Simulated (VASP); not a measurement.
Runs of VASP 6.6.1 on ScF3. Symmetry: Pm-3m, No. 221, cubic system. The conventional cell has a = 4.012 Å, b = 4.012 Å, c = 4.012 Å, α = 90.00°, β = 90.00°, γ = 90.00°. Around Sc (site symmetry m-3m) lie 6 F at 2.01 Å. F (site symmetry 4/mmm) has 2 Sc at 2.01 Å as nearest neighbours. 

| level | gap on the mesh (eV) | pressure (GPa) |
| --- | --- | --- |
| r2SCAN | (c) | 2.4 |
| rSCAN | 7.07 | (a) |
| TPSS | 6.63 | (b) |
| SCAN | 7.13 | 1.2 |

Alike in all rows: task band structure; potentials or basis VASP PAW PBE potentials, release 64 (Sc_sv, F); no spin polarisation; cell as given; k mesh 7 × 7 × 7; cutoff (eV) 520; smearing fermi-dirac 0.05 eV.

Fill in the values left out.

(a) 1.5; (b) 3.5; (c) 7.12.

Caveats: the PAW data sets were made with another functional, which shifts forces and pressure a little.

A k mesh can miss the band edges.

Runs at the PBE level aren't shown here.

Time and hardware: 4 timed runs behind this (inputs of 4 atoms) took 2.6 to 3.1 min of wall time each, on one MPI rank of Intel Xeon 6975P-C (Granite Rapids). The hosts were shared, so the times are rough.
